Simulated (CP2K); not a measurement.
# MoW under changes of volume

One of the cells (15.831 Å³/atom); the others are scaled copies at fixed shape and fractional positions:

```
CELL_PARAMETERS angstrom
2.73610 0.00000 0.00000
-0.91296 2.57929 0.00000
0.00000 0.00000 4.48659
ATOMIC_POSITIONS crystal
W 0.50000 0.50000 0.50000
Mo 0.00000 0.00000 0.00000
```

The cell comes from a database or a generator and needn't be the stable form of this composition.

* Program: CP2K 2026.2
* Functional: PBE
* Potentials or basis: POTENTIAL_UZH W GTH-PBE-q14, Mo GTH-PBE-q14; TZVP-MOLOPT-PBE-GTH basis
* Density cutoff: 6123 eV
* k mesh: 10 × 10 × 6
* Occupations: fermi-dirac, width 0.05 eV
* Spin: no spin polarisation

```tsv
volume (Å³/atom)	energy over the lowest point (meV/atom)	pressure (GPa)
14.881	73.15	23.1
15.198	35.07	15.6
15.515	11.12	8.8
15.831	0.00	2.6
16.148	?	?
16.465	11.41	-7.9
16.781	31.71	-12.5
```

Problem. What does the run at 16.148 Å³/atom give?

Solution. Energy over the lowest point 0.48 meV/atom; pressure -2.9 GPa.

Worked out: A Birch-Murnaghan fit of order 3 (a polynomial in V^(-2/3)) to the other rows has its minimum at 15.98 Å³/atom with B0 = V·E''(V) = 282 GPa and B' = 4.0 at fixed shape and positions, which overstates the stiffness. It gives 0.46 meV/atom at 16.148 Å³/atom, against the run's 0.48, and -dE/dV = -3.0 GPa, against -2.9.

Energies are extrapolated to zero smearing.

Caveats: the basis of atomic orbitals isn't converged, which shifts pressures, moduli and gaps.

Time and hardware: 6 of the runs behind this (PBE single point; inputs of 2 atoms) needed 2.1 to 2.9 min of wall time each (median 2.5 min), on one thread of Arm Neoverse V2. Launch command: `OMP_NUM_THREADS=1 cp2k.psmp -i mow_eos.inp -o mow_eos.out`. The hosts were shared with other jobs.
